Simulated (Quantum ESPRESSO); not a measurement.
# TaRu (Cmmm) in Quantum ESPRESSO: a series of runs

Runs on TaRu. Level: PBEsol. Tasks: band structure.

Program: Quantum ESPRESSO 7.5. These are calculated values, not measurements. Logs are shortened: lines on timing, memory, paths and dates and some standing lists are left out, and cuts for length are marked.

### 1 The crystal as given

Symmetry: Cmmm, No. 65, orthorhombic system. The conventional cell has a = 3.308 Å, b = 4.683 Å, c = 4.162 Å, α = 90.00°, β = 90.00°, γ = 90.00°. Around Ta (site symmetry mmm) lie 4 Ru at 2.66 Å and 4 Ta at 2.87 Å. Around Ru (site symmetry mmm) lie 4 Ta at 2.66 Å and 4 Ru at 2.87 Å.

The cell comes from a database or a generator and needn't be the stable form of this composition.

### 2 Band structure, PBEsol

pw.in

```
&CONTROL
  calculation = 'scf'
  prefix = 'pwscf'
  outdir = './tmp'
  pseudo_dir = './pseudo'
  tprnfor = .true.
  tstress = .true.
  disk_io = 'low'
/
&SYSTEM
  ibrav = 0
  celldm(1) = 8
  nat = 2
  ntyp = 2
  ecutwfc = 56
  ecutrho = 448
  nbnd = 22
  occupations = 'smearing'
  smearing = 'fd'
  degauss = 0.00367493
/
&ELECTRONS
  conv_thr = 4d-10
  electron_maxstep = 120
  mixing_beta = 0.5
/
ATOMIC_SPECIES
Ta   180.9479 ta_pbesol_v1.uspp.F.UPF
Ru   101.0700 ru_pbesol_v1.2.uspp.F.UPF
CELL_PARAMETERS alat
  0.3907296945898  -0.5531259074829   0.0000000000000
  0.3907296945898   0.5531259074829   0.0000000000000
  0.0000000000000   0.0000000000000   0.9832299356054
ATOMIC_POSITIONS crystal
Ta     0.5000000000    0.5000000000    0.5000000000
Ru     0.0000000000    0.0000000000    0.0000000000
K_POINTS automatic
10 10 7 0 0 0
```

bands.in

```
&CONTROL
  calculation = 'bands'
  prefix = 'pwscf'
  outdir = './tmp'
  pseudo_dir = './pseudo'
  disk_io = 'low'
  verbosity = 'high'
/
&SYSTEM
  ibrav = 0
  celldm(1) = 8
  nat = 2
  ntyp = 2
  ecutwfc = 56
  ecutrho = 448
  nbnd = 22
  occupations = 'smearing'
  smearing = 'fd'
  degauss = 0.00367493
/
&ELECTRONS
  conv_thr = 1d-08
  electron_maxstep = 120
  mixing_beta = 0.5
  diago_full_acc = .true.
  startingwfc = 'random'
/
ATOMIC_SPECIES
Ta   180.9479 ta_pbesol_v1.uspp.F.UPF
Ru   101.0700 ru_pbesol_v1.2.uspp.F.UPF
CELL_PARAMETERS alat
  0.3907296945898  -0.5531259074829   0.0000000000000
  0.3907296945898   0.5531259074829   0.0000000000000
  0.0000000000000   0.0000000000000   0.9832299356054
ATOMIC_POSITIONS crystal
Ta     0.5000000000    0.5000000000    0.5000000000
Ru     0.0000000000    0.0000000000    0.0000000000
K_POINTS crystal
60
 0.0000000000  0.0000000000  0.0000000000 1
 0.0535358903  0.0535358903  0.0000000000 1
 0.1070717806  0.1070717806  0.0000000000 1
 0.1606076709  0.1606076709  0.0000000000 1
 0.2141435612  0.2141435612  0.0000000000 1
 0.2676794514  0.2676794514  0.0000000000 1
 0.3212153417  0.3212153417  0.0000000000 1
 0.3747512320  0.3747512320  0.0000000000 1
 0.2498341547  0.4165008213  0.0000000000 1
 0.1249170773  0.4582504107  0.0000000000 1
 0.0000000000  0.5000000000  0.0000000000 1
 0.0000000000  0.5000000000  0.1666666667 1
 0.0000000000  0.5000000000  0.3333333333 1
 0.0000000000  0.5000000000  0.5000000000 1
 0.0936878080  0.4686878080  0.5000000000 1
 0.1873756160  0.4373756160  0.5000000000 1
 0.2810634240  0.4060634240  0.5000000000 1
 0.3747512320  0.3747512320  0.5000000000 1
 0.3212153417  0.3212153417  0.5000000000 1
 0.2676794514  0.2676794514  0.5000000000 1
 0.2141435612  0.2141435612  0.5000000000 1
 0.1606076709  0.1606076709  0.5000000000 1
 0.1070717806  0.1070717806  0.5000000000 1
 0.0535358903  0.0535358903  0.5000000000 1
 0.0000000000  0.0000000000  0.5000000000 1
 0.0000000000  0.0000000000  0.3750000000 1
 0.0000000000  0.0000000000  0.2500000000 1
 0.0000000000  0.0000000000  0.1250000000 1
 0.0000000000  0.0000000000  0.0000000000 1
-0.0714285714  0.0714285714  0.0000000000 1
-0.1428571429  0.1428571429  0.0000000000 1
-0.2142857143  0.2142857143  0.0000000000 1
-0.2857142857  0.2857142857  0.0000000000 1
-0.3571428571  0.3571428571  0.0000000000 1
-0.4285714286  0.4285714286  0.0000000000 1
-0.5000000000  0.5000000000  0.0000000000 1
-0.4373756160  0.5626243840  0.0000000000 1
-0.3747512320  0.6252487680  0.0000000000 1
-0.3747512320  0.6252487680  0.1250000000 1
-0.3747512320  0.6252487680  0.2500000000 1
-0.3747512320  0.6252487680  0.3750000000 1
-0.3747512320  0.6252487680  0.5000000000 1
-0.4165008213  0.5834991787  0.5000000000 1
-0.4582504107  0.5417495893  0.5000000000 1
-0.5000000000  0.5000000000  0.5000000000 1
-0.5000000000  0.5000000000  0.4000000000 1
-0.5000000000  0.5000000000  0.3000000000 1
-0.5000000000  0.5000000000  0.2000000000 1
-0.5000000000  0.5000000000  0.1000000000 1
-0.5000000000  0.5000000000  0.0000000000 1
 0.0000000000  0.0000000000  0.5000000000 1
-0.0555555556  0.0555555556  0.5000000000 1
-0.1111111111  0.1111111111  0.5000000000 1
-0.1666666667  0.1666666667  0.5000000000 1
-0.2222222222  0.2222222222  0.5000000000 1
-0.2777777778  0.2777777778  0.5000000000 1
-0.3333333333  0.3333333333  0.5000000000 1
-0.3888888889  0.3888888889  0.5000000000 1
-0.4444444444  0.4444444444  0.5000000000 1
-0.5000000000  0.5000000000  0.5000000000 1
```

Potentials or basis: GBRV 1.5 PBEsol.

The run is started by

```sh
$ OMP_NUM_THREADS=1 mpirun -n 2 pw.x -nk 2 -in pw.in > pw.out
$ OMP_NUM_THREADS=1 mpirun -n 2 pw.x -nk 2 -in bands.in > bands.out
```

pw.out:

```text
This program is part of the open-source Quantum ESPRESSO suite
     for quantum simulation of materials; please cite
[... 6 lines left out ...]
     using ibrav=0 with symmetry is DISCOURAGED, use correct ibrav instead

     K-points division:     npool     =       2
     Subspace diagonalization in iterative solution of the eigenvalue problem:
     a serial algorithm will be used

     G-vector sticks info
     --------------------
     sticks:   dense  smooth     PW     G-vecs:    dense   smooth      PW
     Sum         981     487    165                34769    12295    2305

     Using Slab Decomposition

     bravais-lattice index     =            0
     lattice parameter (alat)  =       8.0000  a.u.
     unit-cell volume          =     217.5983 (a.u.)^3
     number of atoms/cell      =            2
     number of atomic types    =            2
     number of electrons       =        29.00
     number of Kohn-Sham states=           22
     kinetic-energy cutoff     =      56.0000  Ry
     charge density cutoff     =     448.0000  Ry
     scf convergence threshold =      4.0E-10
     mixing beta               =       0.5000
     number of iterations used =            8  plain     mixing
     Exchange-correlation= SLA  PW   PSX  PSC
                           (   1   4  10   8   0   0   0)

     celldm(1)=   8.000000  celldm(2)=   0.000000  celldm(3)=   0.000000
     celldm(4)=   0.000000  celldm(5)=   0.000000  celldm(6)=   0.000000

     crystal axes: (cart. coord. in units of alat)
               a(1) = (   0.390730  -0.553126   0.000000 )
               a(2) = (   0.390730   0.553126   0.000000 )
               a(3) = (   0.000000   0.000000   0.983230 )

     reciprocal axes: (cart. coord. in units 2 pi/alat)
               b(1) = (  1.279657 -0.903953  0.000000 )
               b(2) = (  1.279657  0.903953 -0.000000 )
               b(3) = ( -0.000000  0.000000  1.017056 )

     PseudoPot. # 1 for Ta read from file:
     ta_pbesol_v1.uspp.F.UPF
     Pseudo is Ultrasoft + core correction, Zval = 13.0
     Generated by new atomic code, or converted to UPF format
     Using radial grid of  921 points,  7 beta functions with:
                l(1) =   0
                l(2) =   0
                l(3) =   1
                l(4) =   1
                l(5) =   2
                l(6) =   2
                l(7) =   3
     Q(r) pseudized with  6 coefficients,  rinner =    1.300   1.300   1.300
                                                       1.300   1.300   1.300
                                                       1.300

     PseudoPot. # 2 for Ru read from file:
     ru_pbesol_v1.2.uspp.F.UPF
     Pseudo is Ultrasoft + core correction, Zval = 16.0
     Generated by new atomic code, or converted to UPF format
     Using radial grid of  967 points,  6 beta functions with:
                l(1) =   0
                l(2) =   0
                l(3) =   1
                l(4) =   1
                l(5) =   2
                l(6) =   2
     Q(r) pseudized with  8 coefficients,  rinner =    1.300   1.300   1.300
                                                       1.300   1.300

     atomic species   valence    mass     pseudopotential
     Ta               13.00   180.94790     Ta( 1.00)
     Ru               16.00   101.07000     Ru( 1.00)

      8 Sym. Ops., with inversion, found

   Cartesian axes

     site n.     atom                  positions (alat units)
         1        Ta     tau(   1) = (   0.3907297   0.0000000   0.4916150  )
         2        Ru     tau(   2) = (   0.0000000   0.0000000   0.0000000  )

     number of k points=   124  Fermi-Dirac smearing, width (Ry)=  0.0037

     Number of k-points >= 100: set verbosity='high' to print them.

     Dense  grid:    34769 G-vectors     FFT dimensions: (  40,  40,  54)

     Smooth grid:    12295 G-vectors     FFT dimensions: (  25,  25,  40)

     Initial potential from superposition of free atoms

     starting charge      27.9990, renormalised to      29.0000

     negative rho (up, down):  1.700E-01 0.000E+00
     Starting wfcs are   26 randomized atomic wfcs

     Self-consistent Calculation

     iteration #  1     ecut=    56.00 Ry     beta= 0.50
     Davidson diagonalization with overlap
     ethr =  1.00E-02,  avg # of iterations =  3.3

     negative rho (up, down):  1.698E-01 0.000E+00

     total energy              =    -335.81667113 Ry
     estimated scf accuracy    <       0.77265668 Ry

     iteration #  2     ecut=    56.00 Ry     beta= 0.50
     Davidson diagonalization with overlap
     ethr =  2.66E-03,  avg # of iterations =  2.0

     negative rho (up, down):  1.693E-01 0.000E+00

     total energy              =    -335.67848874 Ry
     estimated scf accuracy    <       1.74399758 Ry

     iteration #  3     ecut=    56.00 Ry     beta= 0.50
     Davidson diagonalization with overlap
     ethr =  2.66E-03,  avg # of iterations =  1.9

     negative rho (up, down):  1.706E-01 0.000E+00

     total energy              =    -335.95177493 Ry
     estimated scf accuracy    <       0.65911159 Ry

     iteration #  4     ecut=    56.00 Ry     beta= 0.50
     Davidson diagonalization with overlap
     ethr =  2.27E-03,  avg # of iterations =  1.0

     negative rho (up, down):  1.712E-01 0.000E+00

     total energy              =    -336.01479035 Ry
     estimated scf accuracy    <       0.00307812 Ry

     iteration #  5     ecut=    56.00 Ry     beta= 0.50
     Davidson diagonalization with overlap
     ethr =  1.06E-05,  avg # of iterations =  4.0

     negative rho (up, down):  1.714E-01 0.000E+00

     total energy              =    -336.01528091 Ry
     estimated scf accuracy    <       0.00014915 Ry

     iteration #  6     ecut=    56.00 Ry     beta= 0.50
     Davidson diagonalization with overlap
     ethr =  5.14E-07,  avg # of iterations =  2.0

     negative rho (up, down):  1.715E-01 0.000E+00

     total energy              =    -336.01529504 Ry
     estimated scf accuracy    <       0.00001280 Ry

     iteration #  7     ecut=    56.00 Ry     beta= 0.50
     Davidson diagonalization with overlap
     ethr =  4.41E-08,  avg # of iterations =  2.0

     negative rho (up, down):  1.715E-01 0.000E+00

     total energy              =    -336.01529670 Ry
     estimated scf accuracy    <       0.00000024 Ry

     iteration #  8     ecut=    56.00 Ry     beta= 0.50
     Davidson diagonalization with overlap
     ethr =  8.19E-10,  avg # of iterations =  4.0

     negative rho (up, down):  1.715E-01 0.000E+00

     total energy              =    -336.01529681 Ry
     estimated scf accuracy    <       0.00000016 Ry

     iteration #  9     ecut=    56.00 Ry     beta= 0.50
     Davidson diagonalization with overlap
     ethr =  5.37E-10,  avg # of iterations =  1.0

     negative rho (up, down):  1.714E-01 0.000E+00

     total energy              =    -336.01529682 Ry
     estimated scf accuracy    <          5.3E-09 Ry

     iteration # 10     ecut=    56.00 Ry     beta= 0.50
     Davidson diagonalization with overlap
     ethr =  1.82E-11,  avg # of iterations =  2.0

     negative rho (up, down):  1.714E-01 0.000E+00

     End of self-consistent calculation

     Number of k-points >= 100: set verbosity='high' to print the bands.

     the Fermi energy is    20.4780 ev

!    total energy              =    -336.01529682 Ry
     estimated scf accuracy    <          2.2E-10 Ry
     smearing contrib. (-TS)   =      -0.00145065 Ry
     internal energy E=F+TS    =    -336.01384617 Ry

     The total energy is F=E-TS. E is the sum of the following terms:
     one-electron contribution =     -60.01726744 Ry
     hartree contribution      =      47.16970262 Ry
     xc contribution           =     -67.76043186 Ry
     ewald contribution        =    -255.40584950 Ry

     convergence has been achieved in  10 iterations

     negative rho (up, down):  1.714E-01 0.000E+00

     Forces acting on atoms (cartesian axes, Ry/au):

     atom    1 type  1   force =     0.00000000    0.00000000    0.00000000
     atom    2 type  2   force =     0.00000000    0.00000000    0.00000000

     Total force =     0.000000     Total SCF correction =     0.000000

     Computing stress (Cartesian axis) and pressure

     negative rho (up, down):  1.714E-01 0.000E+00
          total   stress  (Ry/bohr**3)                   (kbar)     P=      -90.12
  -0.00054501  -0.00000000   0.00000000          -80.17       -0.00        0.00
   0.00000000  -0.00070527   0.00000000            0.00     -103.75        0.00
   0.00000000   0.00000000  -0.00058758            0.00        0.00      -86.44

=------------------------------------------------------------------------------=
   JOB DONE.
=------------------------------------------------------------------------------=
```

Wall time 74 s (2 MPI ranks of Arm Neoverse N1, shared host); peak memory 0.38 GiB.

Results:

* Free energy: -4571.7210 eV
* Pressure: -9.0 GPa
* Band gap on the k mesh: none (metal or under the smearing width)

Stress tensor (GPa, compression positive):
```
 -8.02   0.00   0.00
  0.00 -10.37   0.00
  0.00   0.00  -8.64
```

Levels at the corners of the path, in eV from the Fermi level:
| point | band 11 | band 12 | band 13 | band 14 | band 15 | band 16 | band 17 | band 18 |
| --- | --- | --- | --- | --- | --- | --- | --- | --- |
| Γ | -3.64 | -2.66 | -1.60 | -0.33 | -0.30 | 0.99 | 2.46 | 3.54 |
| X | -4.37 | -3.70 | -1.54 | 1.26 | 1.56 | 2.45 | 2.98 | 3.24 |
| S | -3.05 | -2.63 | -1.87 | -1.51 | -0.74 | 0.02 | 2.86 | 3.44 |
| R | -3.40 | -3.05 | -0.29 | 0.59 | 0.88 | 1.21 | 2.33 | 3.67 |
| A | -3.27 | -3.18 | -2.81 | -2.36 | 0.95 | 1.37 | 3.25 | 3.42 |
| Z | -3.01 | -1.88 | -1.33 | -1.02 | -0.72 | -0.49 | 0.07 | 2.37 |
| Γ | -3.64 | -2.66 | -1.60 | -0.33 | -0.30 | 0.99 | 2.46 | 3.54 |
| Y | -5.08 | -4.09 | 0.52 | 1.11 | 1.89 | 3.08 | 4.04 | 5.27 |
| X1 | -4.37 | -3.70 | -1.54 | 1.26 | 1.56 | 2.45 | 2.98 | 3.24 |
| A1 | -3.27 | -3.18 | -2.81 | -2.36 | 0.95 | 1.37 | 3.25 | 3.42 |
| T | -3.61 | -2.93 | -2.06 | -1.10 | 0.16 | 1.15 | 1.74 | 6.44 |
| Y | -5.08 | -4.09 | 0.52 | 1.11 | 1.89 | 3.08 | 4.04 | 5.27 |
| Z | -3.01 | -1.88 | -1.33 | -1.02 | -0.72 | -0.49 | 0.07 | 2.37 |
| T | -3.61 | -2.93 | -2.06 | -1.10 | 0.16 | 1.15 | 1.74 | 6.44 |

Caveat: spin-orbit coupling is left out, which moves the levels of the heavy elements.

### 3 Band structure, PBEsol

pw.in, as its differences from that of step 2:

```diff
@@ -14,5 +14,4 @@
   ntyp = 2
-  ecutwfc = 56
-  ecutrho = 448
-  nbnd = 22
+  ecutwfc = 132
+  nbnd = 30
   occupations = 'smearing'
@@ -27,4 +26,4 @@
 ATOMIC_SPECIES
-Ta   180.9479 ta_pbesol_v1.uspp.F.UPF
-Ru   101.0700 ru_pbesol_v1.2.uspp.F.UPF
+Ta   180.9479 Ta.upf
+Ru   101.0700 Ru.upf
 CELL_PARAMETERS alat
```

bands.in, as its differences from that of step 2:

```diff
@@ -13,5 +13,4 @@
   ntyp = 2
-  ecutwfc = 56
-  ecutrho = 448
-  nbnd = 22
+  ecutwfc = 132
+  nbnd = 30
   occupations = 'smearing'
@@ -28,4 +27,4 @@
 ATOMIC_SPECIES
-Ta   180.9479 ta_pbesol_v1.uspp.F.UPF
-Ru   101.0700 ru_pbesol_v1.2.uspp.F.UPF
+Ta   180.9479 Ta.upf
+Ru   101.0700 Ru.upf
 CELL_PARAMETERS alat
```

Potentials or basis: PseudoDojo 0.4 SR PBEsol stringent.

The run is started by

```sh
$ OMP_NUM_THREADS=1 mpirun -n 2 pw.x -nk 2 -in pw.in > pw.out
$ OMP_NUM_THREADS=1 mpirun -n 2 pw.x -nk 2 -in bands.in > bands.out
```

Run time: 5.6 min. Hardware: 2 MPI ranks of Arm Neoverse N1, shared host; peak memory 0.48 GiB.

The run converged. Its results:

```
Free energy            : -11569.3985 eV
Pressure               : -8.8 GPa
Band gap on the k mesh : none (metal or under the smearing width)
```

Stress tensor (GPa, compression positive):
```
 -7.80   0.00   0.00
  0.00 -10.25   0.00
  0.00   0.00  -8.38
```

Levels at the corners of the path, in eV from the Fermi level:
```
point  band 18  band 19  band 20  band 21  band 22  band 23  band 24  band 25
    Γ    -3.64    -2.66    -1.60    -0.33    -0.30     0.99     2.46     3.53
    X    -4.37    -3.71    -1.54     1.26     1.56     2.46     2.97     3.23
    S    -3.05    -2.63    -1.87    -1.51    -0.74     0.02     2.86     3.44
    R    -3.41    -3.05    -0.29     0.59     0.88     1.22     2.33     3.66
    A    -3.27    -3.18    -2.81    -2.36     0.94     1.37     3.25     3.41
    Z    -3.01    -1.88    -1.33    -1.01    -0.71    -0.49     0.07     2.38
    Γ    -3.64    -2.66    -1.60    -0.33    -0.30     0.99     2.46     3.53
    Y    -5.08    -4.09     0.52     1.11     1.88     3.08     4.03     5.27
   X1    -4.37    -3.71    -1.54     1.26     1.56     2.46     2.97     3.23
   A1    -3.27    -3.18    -2.81    -2.36     0.94     1.37     3.25     3.41
    T    -3.61    -2.93    -2.06    -1.09     0.16     1.15     1.75     6.43
    Y    -5.08    -4.09     0.52     1.11     1.88     3.08     4.03     5.27
    Z    -3.01    -1.88    -1.33    -1.01    -0.71    -0.49     0.07     2.38
    T    -3.61    -2.93    -2.06    -1.09     0.16     1.15     1.75     6.43
```

Caveat: spin-orbit coupling is left out, which moves the levels of the heavy elements.

### 4 Band structure, PBEsol

pw.in, as its differences from that of step 3:

```diff
@@ -14,4 +14,4 @@
   ntyp = 2
-  ecutwfc = 132
-  nbnd = 30
+  ecutwfc = 84
+  nbnd = 22
   occupations = 'smearing'
```

bands.in, as its differences from that of step 3:

```diff
@@ -13,4 +13,4 @@
   ntyp = 2
-  ecutwfc = 132
-  nbnd = 30
+  ecutwfc = 84
+  nbnd = 22
   occupations = 'smearing'
```

Potentials or basis: PseudoDojo 0.4.1 SR PBEsol standard.

The run is started by

```sh
$ OMP_NUM_THREADS=1 mpirun -n 2 pw.x -nk 2 -in pw.in > pw.out
$ OMP_NUM_THREADS=1 mpirun -n 2 pw.x -nk 2 -in bands.in > bands.out
```

It took 95 s on 2 MPI ranks of Arm Neoverse N1, shared host; peak memory 0.24 GiB.

The run converged. Its results:

```
Free energy            : -4520.1646 eV
Pressure               : -8.5 GPa
Band gap on the k mesh : none (metal or under the smearing width)
```

Stress tensor (GPa, compression positive):
```
-7.54  0.00  0.00
 0.00 -9.91  0.00
 0.00  0.00 -8.18
```

Levels at the corners of the path, in eV from the Fermi level:
```csv
point,band 12,band 13,band 14,band 15,band 16,band 17
Γ,-2.66,-1.60,-0.33,-0.30,0.99,2.46
X,-3.70,-1.53,1.26,1.56,2.45,2.98
S,-2.63,-1.87,-1.51,-0.74,0.02,2.86
R,-3.05,-0.29,0.59,0.88,1.22,2.33
A,-3.18,-2.81,-2.36,0.95,1.37,3.25
Z,-1.88,-1.33,-1.02,-0.71,-0.49,0.08
Γ,-2.66,-1.60,-0.33,-0.30,0.99,2.46
Y,-4.09,0.52,1.11,1.89,3.08,4.04
X1,-3.70,-1.53,1.26,1.56,2.45,2.98
A1,-3.18,-2.81,-2.36,0.95,1.37,3.25
T,-2.93,-2.06,-1.10,0.16,1.16,1.76
Y,-4.09,0.52,1.11,1.89,3.08,4.04
Z,-1.88,-1.33,-1.02,-0.71,-0.49,0.08
T,-2.93,-2.06,-1.10,0.16,1.16,1.76
```

Caveat: spin-orbit coupling is left out, which moves the levels of the heavy elements.

### 5 The runs side by side

```csv
potentials or basis,cutoff (eV),gap on the mesh (eV),pressure (GPa)
GBRV 1.5 PBEsol,762,none,-9.0
PseudoDojo 0.4 SR PBEsol stringent,1796,none,-8.8
PseudoDojo 0.4.1 SR PBEsol standard,1143,none,-8.5
```

Alike in all rows: task band structure; level PBEsol; no spin polarisation; cell as given; k mesh 10 × 10 × 7; smearing fermi-dirac 0.05 eV.

Caveats: spin-orbit coupling is left out, which moves the levels of the heavy elements.

Total energies depend on the potentials used, so only differences within one code and one set of settings carry meaning.
